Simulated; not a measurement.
## Several inputs for Na2In2GeSe6

Cell: a measured structure from the Crystallography Open Database (COD).

Space group Cc (No. 9); a = 12.7070, b = 8.1157, c = 12.7600 Å, β = 108.70°.

```csv
site,Wyckoff,site symmetry,x,y,z
Na1,4a,1,0.2596,0.0736,0.4909
Na3,4a,1,0.5423,0.1830,0.3308
In5,4a,1,0.9109,0.0663,0.4877
In7,4a,1,0.7270,0.0767,0.6827
Ge,4a,1,0.4719,0.2756,0.7383
Se11,4a,1,0.0516,0.0060,0.6840
Se13,4a,1,0.5468,0.7582,0.4303
Se15,4a,1,0.3474,0.3047,0.3695
Se17,4a,1,0.7449,0.2238,0.5120
Se19,4a,1,0.5144,0.0412,0.6499
Se21,4a,1,0.2779,0.2656,0.6922
```

One atom of each set is listed; the run and its k-mesh use a cell of 22 atoms with edges of 7.54, 7.54, 12.76 Å.

Reference run. Computed with an electronic-structure code: DFT, PBE, plane waves and PAW, scalar-relativistic, 420 eV cutoff, Γ-centred 4×4×3 k-points, Fermi–Dirac smearing 0.02 eV.

It gives V_zz (10²¹ V/m²) Se11 -32.0 (η 0.76), In5 5.59 (η 0.14), Ge -1.36 (η 0.95), among others. Each of these runs changes the input as listed (caps on SCF iterations aside):

A. scf.mixing.algorithm: not typed → msr1; scf.mixing.beta: not typed → 0.5; scf.mixing.ndim: not typed → 4
B. hamiltonian.xc: pbe → r2scan; kpoints.mp_grid.grid: [4, 4, 3] → [6, 6, 4]

**Question.** How does each run end, and how far do the gradients move?

**Answer.** 

```json
{"run": "A", "Se11 V_zz (η)": "-32.0 (0.76)", "In5 V_zz (η)": "5.59 (0.14)", "Ge V_zz (η)": "-1.36 (0.95)", "largest change of a gradient tensor, all atoms": "0.00", "note": "converged"}
{"run": "B", "Se11 V_zz (η)": "-31.8 (0.81)", "In5 V_zz (η)": "5.74 (0.13)", "Ge V_zz (η)": "-1.35 (0.94)", "largest change of a gradient tensor, all atoms": "0.89", "note": "converged; another functional; cutoff taken 500 eV"}
```

Run B moves them most, on Se21 (V_zz from -31.0 to -31.2); against its own size the tensor moves most on Na3 among sites above 0.3 (by 0.08, V_zz from 0.88 to 0.95).

Run B changes hamiltonian.xc, kpoints.mp_grid.grid together, so the table can't tell their shares apart.

On the reference run: The largest force is 0.4 eV/Å, so the atoms aren't at the calculated equilibrium and relaxing them would move these values. Without spin–orbit coupling (the program notes it for In) the gradients can shift by some per cent, and by up to a factor of two, as the program warns.

Timing: 3 timed runs behind this (inputs of 22 atoms) took 32 s to 2.3 min of wall time each, on 4 threads of AMD EPYC 9R45 (Zen 5). Launch command: `dft run input.yaml --threads 4 --pin off --max-ram 8192MiB --backend cpu --events-out ev --progress --plain --runs-dir out`. The hosts were shared, and the program was a development build.
